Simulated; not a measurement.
**Several inputs for K3Nb3Si2O13**

Cell: an entry of the Crystallography Open Database (COD), ions relaxed with PBE at fixed cell.

Space group P-62c (No. 190); a = 9.0120, c = 8.0270 Å, γ = 120.00°.

| site | Wyckoff | site symmetry | x | y | z |
| --- | --- | --- | --- | --- | --- |
| K | 6h | m.. | 0.3812 | 0.9669 | 0.2500 |
| Nb | 6g | .2. | 0.7618 | 0.0000 | 0.0000 |
| Si | 4f | 3.. | 0.3333 | 0.6667 | 0.9536 |
| O17 | 2d | -6.. | 0.6667 | 0.3333 | 0.2500 |
| O19 | 6h | m.. | 0.7584 | 0.0115 | 0.2500 |
| O25 | 6g | .2. | 0.1817 | 0.0000 | 0.0000 |
| O31 | 12i | 1 | 0.6871 | 0.1761 | 0.9795 |

One atom of each set is listed.

Reference run. Level of theory: DFT, PBE, plane waves and PAW, scalar-relativistic, 420 eV cutoff, Γ-centred 3×3×3 k-points, Fermi–Dirac smearing 0.02 eV.

It gives V_zz (10²¹ V/m²) O17 9.38 (η 0.00), Si 2.09 (η 0.00), K -1.22 (η 0.87), among others. Each of these runs changes the input as listed (caps on SCF iterations aside):

A. accuracy: not typed → high; hamiltonian.xc: pbe → pbesol; scf.occupations.method: fermi_dirac → methfessel_paxton; scf.occupations.width: 0.02 → 0.025
B. hamiltonian.hubbard: not typed → {sites: [{species: Nb, l: d, u_eff: 4.0}], double_counting: amf}; scf.initial_density.chi_scale: not typed → 0.3

Task: How does each run end, and how far do the gradients move?

Result: 

```tsv
run	O17 V_zz (η)	Si V_zz (η)	K V_zz (η)	largest change of a gradient tensor, all atoms	note
A	9.15 (0.00)	2.07 (0.00)	-1.21 (0.83)	0.23	converged; another functional
B	9.38 (0.00)	2.10 (0.00)	-1.21 (0.88)	0.48	converged
```

Run B moves them most, on O19 (V_zz from -1.92 to -2.19); against its own size the tensor moves most on O25 among sites above 0.3 (by 0.45, V_zz from -1.09 to 1.50).

Run A changes accuracy, hamiltonian.xc together, so the table can't tell their shares apart.

In run B the shift comes from hamiltonian.hubbard: the other keys steer the path to self-consistency or leave the density as it is.

On the reference run: At this cell the principal stresses reach 6 GPa in size with PBE, which can matter for small gradients. Without spin–orbit coupling (the program notes it for Nb) the gradients can shift by some per cent, and by up to a factor of two, as the program warns.

Time and hardware: 3 timed runs behind this (inputs of 42 atoms) took 19 to 46 s of wall time each, on 4 threads of AMD EPYC 9R45 (Zen 5). Launch command: `dft run input.yaml --threads 4 --pin off --max-ram 8192MiB --backend cpu --events-out ev --progress --plain --runs-dir out`. The hosts were shared with other jobs. The program was a development build.
